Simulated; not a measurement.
**ZnO: what a guessed cell relaxes into**

The task: take a trial cell of ZnO to zero force and stress, then test the end with a random kick.

Program: an electronic-structure code. Level of theory: DFT PBE, scalar-relativistic, plane waves, PAW. These are calculated values, not measurements.

## (1) The structure to begin with

It takes space group P6_3mc (No. 186, hexagonal). Conventional cell: a = 2.863 Å, b = 2.863 Å, c = 9.374 Å, α = 90.00°, β = 90.00°, γ = 120.00°. Around Zn (site symmetry 3m) lie 4 O at 1.75 to 1.76 Å. Around O (site symmetry 3m) lie 4 Zn at 1.75 to 1.76 Å.

As a file:

```
Zn O
1.0
     2.86299    0.00000    0.00000
    -1.43149    2.47942    0.00000
     0.00000    0.00000    9.37419
Zn O
4 4
Cartesian
  1.4315 0.8265 7.9120
  0.0000 1.6529 3.2249
  0.0000 0.0000 5.5689
  0.0000 0.0000 0.8818
  1.4315 0.8265 6.1493
  0.0000 1.6529 1.4622
  0.0000 0.0000 3.8052
  0.0000 0.0000 8.4923
```

The cell is invented: 4-connected net, two elements alternating (P6_3mc, No. 186). Lengths come from tabulated atomic sizes and are only a guess.

## (2) A first look at the guess

File input.yaml:

```yaml
crystal:
  lattice:
    - [2.86298809, 0.0, 0.0]
    - [-1.43149405, 2.47942042, 0.0]
    - [0.0, 0.0, 9.37418978]
  atoms:
    - { symbol: Zn, position: [0.66666667, 0.33333333, 0.84401968] }
    - { symbol: Zn, position: [0.33333333, 0.66666667, 0.34401968] }
    - { symbol: Zn, position: [0.0, 0.0, 0.59407213] }
    - { symbol: Zn, position: [0.0, 0.0, 0.09407213] }
    - { symbol: O, position: [0.66666667, 0.33333333, 0.65598032] }
    - { symbol: O, position: [0.33333333, 0.66666667, 0.15598032] }
    - { symbol: O, position: [0.0, 0.0, 0.40592787] }
    - { symbol: O, position: [0.0, 0.0, 0.90592787] }
basis:
  ecutwfc: 420
kpoints:
  mp_grid: { grid: [6, 6, 2] }
hamiltonian:
  xc: pbe
scf:
  occupations: { method: gaussian, width: 0.1 }
  lower_state_search: "off"
output:
  forces: true
  stress: true
  eigenvalues: true
```

Command:

```
$ dft run input.yaml --threads 1 --pin off --max-ram 2560MiB --backend cpu --events-out ev --progress --plain --runs-dir out
```

Further runs follow: rough relaxation on the coarse mesh; final relaxation; kick test: the unmoved cell on a coarse mesh; random kick, then relaxation.

**Question.** What will these runs give? Wanted: conventional cell; volume; energy over the elements; gap on the mesh.

The runs gave:

| quantity | value |
| --- | --- |
| symmetry at the end (tolerance 0.02 Å) | space group P6_3mc (No. 186) |
| conventional cell | a = 3.272 Å, b = 3.272 Å, c = 10.630 Å, α = 90.00°, β = 90.00°, γ = 120.00° |
| volume | 12.32 Å³/atom |
| energy over the elements (uncorrected; H, N, O, F and Cl as molecules) | -1.42 eV/atom |
| gap on the mesh | 0.69 eV |

In words: The space group P6_3mc (No. 186) is kept, and the volume per atom grows by 48.1 % from the first guess. It lies below the elements, which doesn't yet make it stable: competing phases were not computed in this session. The kicked cell came back to the same energy, so the end is stable against the distortions that fit this cell and this draw; modes that don't fit the cell aren't tested. Against the measured lattice constant a of ZnO, 3.24945 Å (298 K; powder; “Local structures of polar wurtzites Zn1-xMgxO studied by Raman and 67Zn/25Mg NMR spectroscopies and by total neutron scattering”, 2008, arxiv:0808.0492), the calculated 3.272 Å is off by +0.7 %. 2 values of this kind are on record in papers (3.24945 to 3.2513 Å); this one was drawn at random among those near their median, those with a stated uncertainty first. The measured c of this compound is far from this cell's, so the row may belong to another stacking. That is the cell relaxed with PBE. A measured lattice constant c of ZnO is 5.2101 Å (300 K; powder; “Local structure evolution in polycrystalline Zn1-xMgxO (0x0.15) studied by Raman and by synchrotron x-ray pair distribution analysis”, 2007, arxiv:0706.0289); the calculated 10.630 Å misses it by +104.0 %. So large a difference can come from the functional (as between layers that it hardly binds), but also from another choice of axes, another phase or a misread value. 2 values of this kind are on record in papers (5.20574 to 5.2101 Å); this one was drawn at random among those near their median, those with a stated uncertainty first. The calculation is for a static lattice.

**Sources of the measured values.**

X-ray diffraction at room temperature gives a = 3.2488 ± 0.0004 Å and c = 5.2024 ± 0.0006 Å for a sputtered film on Al₂O₃ (0001) annealed at 800 °C, with a residual strain of −0.09 % [5]. Rietveld refinement of an undoped polycrystalline pellet gives a cell volume of 47.66 Å³ [8], slightly larger than the film's constants imply.

Zn K-edge EXAFS on powder from an ammonium zincate bath places three oxygen neighbours at 1.969 ± 0.006 Å and splits the Zn–Zn shell into distances of 3.137 ± 0.007 and 3.253 ± 0.004 Å [4]. The longer one agrees with a from diffraction. The shorter is doubtful, since the lattice constants put that shell near 3.2 Å.

Raman spectra were taken at room temperature on Sb-doped epitaxial films with a very small Mg signal. E₂(low) lies at 98.65 ± 0.04, 99.31 ± 0.02 and 99.67 ± 0.04 cm⁻¹ on a-, c- and r-plane sapphire, and E₂(high) at 437.47 ± 0.14, 438.51 ± 0.07 and 441.73 ± 0.12 cm⁻¹ in the same order [2]. The last value is unusually high against those of the other two films, perhaps through strain in this a-oriented film, and is a poor reference for the unstrained crystal.

Polarized photoluminescence of a bulk substrate in a helium cryostat resolves the n = 1 exciton-polaritons. The A(Γ₁) transverse line is at 3.37504 eV; the transverse and longitudinal energies are 3.37538 and 3.37735 eV for A(Γ₅), 3.3815 and 3.3917 eV for B(Γ₅), and 3.4213 and 3.4323 eV for C(Γ₁) [3]. The transverse C line overlaps with the n = 2 state of A, so its position is less certain. These are exciton energies: the corresponding band gaps lie higher by the binding energy, about 60 meV.

In other photoluminescence work, the free-exciton line of hydrothermal crystals is at 3.374 eV at 123 K [7]. That is unexpectedly close to the helium-temperature A line, as warming to 123 K normally lowers it by several meV. An undoped reference sample emits at 3.34 eV at room temperature, a peak attributed to free excitons [6]; the usual free-exciton energy there is somewhat lower, roughly 3.3 eV. Replicas in a single crystal and an epitaxial film are spaced by 66 ± 15 meV on average [1], compatible with the usual LO phonon energy of 72 meV.

Under uniaxial pressure along c, the transverse A(Γ₅) and B(Γ₅) lines rise by 20.4 ± 0.3 and 21.7 ± 0.4 meV/GPa, and the longitudinal C(Γ₁) line by 13.5 ± 0.5 meV/GPa [3]. Hydrostatic coefficients quoted from earlier work are 24.7, 25.3 and 26.8 meV/GPa for the A, B and C gaps [3].

X-ray photoemission from a ⟨0001⟩ crystal, referenced to C 1s at 284.80 eV, gives Zn 2p₃/₂ at 1020.70 eV and Zn 2p₁/₂ at 1043.78 eV; the lattice-oxygen O 1s component is at 529.86 ± 0.12 eV across three crystal orientations [7]. The Zn 2p splitting of 23.08 eV matches the 23.1 eV found for an undoped film [9].

SQUID magnetometry finds the undoped pellet diamagnetic at 3 and 300 K [8].

Sources

[1] "Revealing the Competing Contributions of Charge Carriers, Excitons, and Defects to the Non-Equilibrium Optical Properties of ZnO" (2018, arXiv:1811.04499)
[2] "Polar and Non-Polar Zn1−xMgxO:Sb Grown by MBE" (2022, doi:10.3390/ma15238409)
[3] "Effects of strain on the valence band structure and exciton-polariton energies in ZnO" (2013, arXiv:1312.0529)
[4] "Effect of [OH-] linkages on luminescent properties of ZnO nanoparticles" (2011, arXiv:1109.1625)
[5] "New Insights into the Role of Weak Electron–Phonon Coupling in Nanostructured ZnO Thin Films" (2018, doi:10.3390/nano8080632)
[6] "Structural and Optical Characteristics of Highly UV-Blue Luminescent ZnNiO Nanoparticles Prepared by Sol–Gel Method" (2020, doi:10.3390/ma13040879)
[7] "Orientation-Mediated Luminescence Enhancement and Spin-Orbit Coupling in ZnO Single Crystals" (2022, doi:10.3390/nano12132192)
[8] "d0 Ferromagnetism in Li-doped ZnO Compounds" (2020, arXiv:2011.13713)
[9] "Growth of transparent Zn1-xSrxO films by facile wet chemical method: Effect of Sr doping on the structural, optical and sensing properties" (2017, arXiv:1708.09582)

From “Local structures of polar wurtzites Zn1-xMgxO studied by Raman and 67Zn/25Mg NMR spectroscopies and by total neutron scattering”, 2008, arxiv:0808.0492, for a powder of ZnO at 298 K: lattice constant a 3.24945 ± 0.00001 Å.

From “Local structure evolution in polycrystalline Zn1-xMgxO (0x0.15) studied by Raman and by synchrotron x-ray pair distribution analysis”, 2007, arxiv:0706.0289, for a powder of ZnO at 300 K: lattice constant c 5.2101 ± 0.0004 Å.

Wall times with 8 atoms in the input, where recorded: PBE single point (2 runs), 4.3 to 5.3 s each; PBE cell relaxation (3 runs), 50 s to 1.7 min each. They ran on one thread of Arm Neoverse V1. Each time covers all that its run computed. The hosts were shared with other jobs. The program was a development build.
